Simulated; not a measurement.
**LuNiC2 (Amm2) under compression and expansion**

The reference geometry is a structure from the Materials Project; nothing is relaxed.

The runs share r²SCAN, 8×8×8 k mesh, Fermi–Dirac smearing of 0.05 eV. PAW means the program on its default frozen-core files; LAPW is all-electron LAPW. Site moments are integrated in spheres about the atoms, whose radii differ between the methods.

Input of the first run:

```yaml
crystal:
  lattice:
    - [3.44770319, 0.0, 0.0]
    - [0.0, 2.22836484, 2.95699915]
    - [0.0, -2.22836484, 2.95699915]
  atoms:
    - { symbol: Lu, position: [0.0, 0.99823287, 0.99823287] }
    - { symbol: Ni, position: [0.5, 0.38890523, 0.38890523], spin: 1.5 }
    - { symbol: C, position: [0.5, 0.85307206, 0.54479085] }
    - { symbol: C, position: [0.5, 0.54479085, 0.85307206] }
magnetization:
  spin_polarized: true
kpoints:
  mp_grid: { grid: [8, 8, 8] }
scf:
  occupations: { method: fermi_dirac, width: 0.05 }
  lower_state_search: "off"
hamiltonian:
  xc: r2scan
  pseudopotentials: { kind: paw }
output:
  forces: true
  stress: true
  eigenvalues: true
  populations: true
```

Command: `dft run input.yaml --threads 2 --pin off --max-ram 6144MiB --backend cpu --events-out ev --progress --plain --runs-dir out`

The input for «volume scaled by 0.8» by LAPW differs from it in these lines, output keys apart:

```diff
-    - [3.44770319, 0.0, 0.0]
-    - [0.0, 2.22836484, 2.95699915]
-    - [0.0, -2.22836484, 2.95699915]
+    - [3.2005641257, 0.0, 0.0]
+    - [0.0, 2.0686306717, 2.7450348471]
+    - [0.0, -2.0686306717, 2.7450348471]
-  pseudopotentials: { kind: paw }
+  pseudopotentials: { kind: all_electron, lapw: { basis_error: 0.001 } }
```

The cell shown is scaled evenly to other volumes, and every spin-polarised run starts from the same moments.

Q: Over V/V₀ from 0.66 to 1.25, do the moments collapse, and if so where?

A: No volume of the series keeps a moment.
```tsv
V/V₀	Å³/atom	M PAW (μB/cell)	M LAPW (μB/cell)	largest site moment, PAW (μB)	P PAW (GPa)	P LAPW (GPa)	F − F(unpolarised), PAW (meV/atom)
0.66	7.50	0.00	0.00	0.00	205.0	205.0	0
0.74	8.41	0.00	–	0.00	118.1	–	0
0.8	9.09	0.00	0.00	0.00	74.9	75.0	0
0.86	9.77	0.00	–	0.00	43.9	–	0
0.92	10.45	0.00	–	0.00	21.5	–	0
0.96	10.90	0.00	–	0.00	10.0	–	0
1	11.36	0.00	0.00	0.00	0.7	0.7	0
1.04	11.81	0.00	–	0.00	-6.9	–	0
1.1	12.49	0.00	–	0.00	-15.7	–	0
1.25	14.20	0.00	0.00	0.00	-28.7	-28.8	0
```

The PAW files were made with PBE; the program remakes their cores once for the run's functional and then keeps them frozen.  The runs typed with the search for lower states off end where their start leads. Spin–orbit coupling is left out although heavy atoms are present. r²SCAN is known to give itinerant transition metals moments and polarisation energies that are too large. None of this fixes the real material's magnetic order: only patterns that fit the cell were computed, at zero temperature, with a functional that can overstate moments.

Timing: 24 timed runs behind this (inputs of 4 atoms) needed 16 s to 9 min of wall time each (median 75 s), on 2 threads of Arm Neoverse V2. The hosts were shared, and the program was a development build.
